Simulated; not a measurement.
Runs of the program on CdSe (Cadmoselite). The structure is hexagonal, space group P6_3mc (No. 186). Conventional cell: a = 4.300 Å, b = 4.300 Å, c = 7.020 Å, α = 90.00°, β = 90.00°, γ = 120.00°. Around Cd (site symmetry 3m) lie 4 Se at 2.61 to 2.70 Å. Around Se (site symmetry 3m) lie 4 Cd at 2.61 to 2.70 Å.

```csv
task,level,potentials or basis,spin,k mesh,cutoff (eV),smearing,basis error allowed,mesh quality,gap on the mesh (eV),pressure (GPa),moment (μB),largest force (eV/Å)
single point,PBE,"all-electron LAPW, scalar-relativistic",off,3 × 3 × 2,245,fermi-dirac 0.04 eV,0.003 eV/atom,coarse,0.68,3.4,-,0.34
dielectric tensor,revPBE+D3(BJ)+ATM,all-electron PAW datasets made for the crystal,off,-,270,fixed,-,not flagged,0.83,-,-,-
single point,PBE,"all-electron LAPW, scalar-relativistic",off,4 × 4 × 2,245,fermi-dirac 0.03 eV,0.003 eV/atom,coarse,0.70,3.1,-,0.30
atomic charges,PBEsol+D4,"all-electron LAPW, scalar-relativistic","collinear, ferromagnetic start",7 × 7 × 4,257,fermi-dirac 0.05 eV,0.002 eV/atom,not flagged,0.58,-0.9,0.00,0.27
band structure,LDA,"all-electron LAPW, scalar-relativistic",off,7 × 7 × 4,257,fermi-dirac 0.05 eV,0.002 eV/atom,not flagged,0.43,-1.8,-,0.25
band structure,r2SCAN,"all-electron LAPW, scalar-relativistic",off,7 × 7 × 4,257,fermi-dirac 0.05 eV,0.002 eV/atom,not flagged,1.20,1.6,-,0.28
density of states,PBEsol,all-electron PAW datasets made for the crystal,"collinear, ferrimagnetic start",7 × 7 × 4,340,fermi-dirac 0.05 eV,-,not flagged,0.58,0.2,0.00,0.27
density of states,PBEsol,"all-electron LAPW, point nuclei","non-collinear, antiferromagnetic start",5 × 5 × 3,279,methfessel-paxton 0.1 eV,0.001 eV/atom,not flagged,(b),0.2,0.00,0.27
single point,PBE,"all-electron LAPW, scalar-relativistic",off,4 × 4 × 2,257,fermi-dirac 0.02 eV,0.002 eV/atom,coarse,0.70,3.1,-,0.30
single point,PBE,"all-electron LAPW, scalar-relativistic",off,3 × 3 × 2,245,fermi-dirac 0.03 eV,0.003 eV/atom,coarse,0.68,3.4,-,0.34
atomic charges,PBE-LYP,"all-electron LAPW, scalar-relativistic","collinear, random start",7 × 7 × 4,279,methfessel-paxton 0.1 eV,0.001 eV/atom,not flagged,0.63,6.0,0.00,(a)
```

Alike in all rows: cell as given.

Task: Fill in the values left out.

Result: (a) 0.31; (b) 0.57.

Caveats: some runs use coarse meshes; an odd mesh through Γ misses points on the zone boundary, where band edges often lie (some runs); the program warned that the printed levels may be off, so bands, gaps and densities of states are rough (some runs); the program listed the state as in doubt (some runs).

A k mesh can miss the band edges, and the runs leave out spin-orbit coupling on Cd, Se.

Not every run made on this cell is shown here.

Time and hardware: 11 timed runs behind this (inputs of 4 atoms) needed 4.3 s to 3.3 min of wall time each (median 58 s), on 2 threads of various AMD EPYC, Arm Neoverse and Intel Xeon processors. For example: PBE single point (4 runs), 4.3 to 14 s each; LDA band structure, 50 s; r2SCAN band structure, 58 s. Launch command: `dft run input.yaml --threads 2 --pin off --max-ram 6144MiB --backend cpu --events-out ev --progress --plain --runs-dir out`. The times give a sense of scale, and aren't a controlled comparison. The hosts were shared with other jobs. The program was a development build.
